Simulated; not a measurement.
## Computed properties of RhPb2

```xyz
6
Lattice="-3.3255 3.3255 2.9265 3.3255 -3.3255 2.9265 3.3255 3.3255 -2.9265" Properties=species:S:1:pos:R:3 pbc="T T T"
Rh    0.0000    0.0000    1.4632
Rh    0.0000    0.0000    4.3897
Pb    1.0509    4.3764    0.0000
Pb    2.2746    1.0509    0.0000
Pb    2.2746   -1.0509    2.9265
Pb    1.0509    2.2746    2.9265
```

Atoms are numbered in the order listed.

The cell comes from COD entry 1523056, which wasn't checked; take it as a given geometry. It is an old determination, and later ones may differ.

Spin–orbit coupling is left out, though it moves levels of the heavy atoms by tenths of an eV or more.

Methods: DFT, PBE, all-electron LAPW, scalar-relativistic; DFT, PBE, PAW with the program's default frozen-core files, scalar-relativistic.

For LAPW: a Γ-centred 7×7×7 k mesh, Fermi–Dirac smearing of 0.08 eV, basis error target 1 meV/atom, no spin polarisation. PAW takes a cutoff of 420 eV at this cell. The runs share mesh, smearing and spin set-up. Values come from LAPW unless marked.

```
Largest force                            : 0.636 eV/Å on Pb4
Band gap                                 : none: bands cross the Fermi level, a metal
Stress xx, yy, zz (compression positive) : 5.71, 5.71, 3.79 GPa
Pressure at this cell                    : 5.07 GPa
Volume per atom                          : 21.58 Å³
```

Task: Give the computed value. Bader charges (from the PAW run).

Result: Rh1 -0.53, Pb3 +0.27 e.

Task: Predict this quantity. Density of states at the Fermi level (0.2 eV bin).

Result: 2.84 states/eV per cell.

Task: Löwdin charges (with 0.20 e of the cell spilling out of the atomic basis, so their sizes and signs hang on that basis): what does the calculation give?

Result: Rh1 0.05, Pb3 0.03 e.

Cost: of two timed runs behind this (inputs of 6 atoms), the shorter took 25 s of wall time and the longer 2.9 min, on 2 threads (processor not recorded). The program was a development build.
